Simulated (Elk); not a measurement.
AlP in Elk: the effect of functional

The system is AlP.

```
P Al
1.0
     0.00000    2.72550    2.72550
     2.72550    0.00000    2.72550
     2.72550    2.72550    0.00000
P Al
1 1
Direct
  0.75000 0.75000 0.75000
  0.00000 0.00000 0.00000
```

Alike in all runs:

```yaml
Program: Elk 11.2.3 (patched build)
Task: band structure
Potentials_or_basis: APW+lo
rgkmax: 8
k_mesh: 8 × 8 × 8
Occupations: fermi-dirac, width 0.05 eV
Spin: no spin polarisation
```

```tsv
functional	gap on the mesh (eV)
PBEsol	1.43
LDA	1.44
TB-mBJ	?
```

What does the run with functional TB-mBJ give?

gap on the mesh 2.34 eV.

Caveats: some core charge leaks from the spheres; this is a model potential without an energy functional, so only levels have meaning (some runs).

Timing: 3 timed runs behind this (inputs of 2 atoms) took 11 to 28 s of wall time each, on 4 threads of Arm Neoverse V2. The hosts were shared, so the times are rough.
